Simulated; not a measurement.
## From barrier to diffusion: Na in BP

Computed with an electronic-structure code, DFT PBE, scalar-relativistic, plane waves, PAW. Settings: 420 eV cutoff, 2×2×2 k-mesh, shifted by half a step, Gaussian smearing of 0.02 eV, no spin polarisation.

Host crystal, relaxed:

```cif
data_structure
_symmetry_space_group_name_H-M 'P 1'
_symmetry_Int_Tables_number 1
_cell_length_a 3.2161
_cell_length_b 3.2161
_cell_length_c 3.2161
_cell_angle_alpha 60.000
_cell_angle_beta 60.000
_cell_angle_gamma 60.000
_cell_volume 23.52
loop_
_atom_site_label
_atom_site_type_symbol
_atom_site_fract_x
_atom_site_fract_y
_atom_site_fract_z
_atom_site_occupancy
B1 B 0.00000 0.00000 0.00000 1
P1 P 0.25000 0.25000 0.25000 1
```

In a supercell of 32 host sites with charge +1, interstitial Na hops to an equivalent place, moving 3.22 Å. Climbing-image nudged elastic band at fixed cell; the order of the saddle wasn't checked, and the small cell leaves errors of about a tenth of an eV.

| image | path (Å) | E − E(0) (eV) |
| --- | --- | --- |
| 0 | 0.00 | 0.000 |
| 1 | 0.77 | 1.599 |
| 2 | 1.54 | 1.707 |
| 3 | 2.31 | 1.021 |
| 4 | 3.08 | 2.130 |
| 5 | 3.67 | 1.074 |
| 6 | 4.26 | 0.000 |

Question: What are the barriers forward and back, and what attempt frequency does the shape suggest?

Answer: Forward 2.13 eV, back 2.13 eV, the ends being level. For a sinusoidal profile E_b sin²(πx/l), with the Na atom alone moving, ν = (1/l)√(E_b/2m) = 6.6×10¹² s⁻¹, within an order of magnitude of the customary 10¹³ s⁻¹; a true prefactor needs the vibrations at the minimum and at the saddle.

Question: With ν = 10¹³ s⁻¹, give the forward jump rate along this one path, the wait 1/k for that jump, the diffusivity D ≈ l²k and the distance √(Dt) covered in an hour at 300, 600 and 1000 K, taking the host as solid throughout.

Answer: k = ν exp(−E_b/k_BT):
```csv
T (K),k (1/s),wait (s),D (cm²/s),√(Dt) in 1 h (nm)
300,1.7×10⁻²³,6.0×10²²,1.7×10⁻³⁸,7.9×10⁻¹¹
600,1.3×10⁻⁵,7.7×10⁴,1.3×10⁻²⁰,0.069
1000,185,5.4×10⁻³,1.9×10⁻¹³,262
```

D = l²k holds for six equivalent jumps in three dimensions (z l²k/6) and is a scale otherwise. Long-range transport needs a connected net of such jumps, and traps slow it. D is that of an interstitial already there. An error of 0.1 eV in the barrier changes k by a factor of 48 at 300 K and 3.2 at 1000 K.

Cost: 1 run of about 9.9 core-minutes, on Intel Xeon Platinum 8581C (Emerald Rapids) (shared hosts).